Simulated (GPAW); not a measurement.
Write an ASE script for GPAW 26.7.0 that does the following.

* Task: equation of state
* Functional: BEEF-vdW
* Potentials or basis: GPAW PAW data sets (gpaw-data 1.2.1)
* Cutoff: 600 eV
* Basis: pw
* k mesh: 6 × 6 × 6
* Occupations: fermi-dirac, width 0.05 eV
* Spin: no spin polarisation
* Maxiter: 150
* Eos scales: [0.94, 0.96, 0.98, 1.0, 1.02, 1.04, 1.06]

PbSe (Clausthalite):

```
CELL_PARAMETERS angstrom
0.00000 3.06065 3.06065
3.06065 0.00000 3.06065
3.06065 3.06065 0.00000
ATOMIC_POSITIONS crystal
Pb 0.00000 0.00000 0.00000
Se 0.50000 0.50000 0.50000
```

One way to write it, as run:

run.py

```python
from ase.eos import EquationOfState
from ase.io import Trajectory
from ase.spacegroup import crystal
from ase.units import GPa
from gpaw import GPAW, PW

# Pb 4a
# Se 4b
atoms = crystal(['Pb', 'Se'],
                basis=[[0.0, 0.0, 0.0],
                       [0.5, 0.0, 0.0]],
                spacegroup=225, setting=1,  # Fm-3m
                cellpar=[6.1213, 6.1213, 6.1213, 90.0, 90.0, 90.0],
                primitive_cell=True)

traj = Trajectory('eos.traj', 'w')
volumes, energies = [], []
for x in [0.94, 0.96, 0.98, 1.0, 1.02, 1.04, 1.06]:
    a = atoms.copy()
    a.set_cell(atoms.cell * x**(1 / 3), scale_atoms=True)
    calc = GPAW(mode=PW(600),
                xc={'name': 'BEEF-vdW', 'backend': 'libvdwxc'},
                kpts={'size': (6, 6, 6), 'gamma': True},
                occupations={'name': 'fermi-dirac', 'width': 0.05},
                nbands=19,
                convergence={'density': 1e-05, 'energy': 1e-05},
                maxiter=150,
                txt=f'eos-{x:.2f}.txt')
    a.calc = calc
    energies.append(a.get_potential_energy(force_consistent=True))
    volumes.append(a.get_volume())
    calc.write(f'eos-{x:.2f}.gpw')
    traj.write(a)
    print(f'{x:.2f} {volumes[-1]:10.4f} A^3 {energies[-1]:14.6f} eV', flush=True)

v0, e0, B = EquationOfState(volumes, energies, eos='birchmurnaghan').fit()
print(f'V0 = {v0:.4f} A^3, E0 = {e0:.6f} eV, B0 = {B / GPa:.2f} GPa')
```

Potentials or basis: GPAW PAW data sets (gpaw-data 1.2.1), pw.

Launch:

```console
$ OMP_NUM_THREADS=1 python run.py
```

It gave:

```json
{
 "Equilibrium volume": "30.87 Å³/atom (rough: see the caveat)",
 "Bulk modulus": "45 GPa (rough)"
}
```

Caveat: the minimum lies near or beyond the end of the volumes run; the PAW data sets were made with another functional, which shifts forces and pressure a little.

It took 94 s on 1 thread of Arm Neoverse V1, on a shared host, peak memory 0.3 GiB.
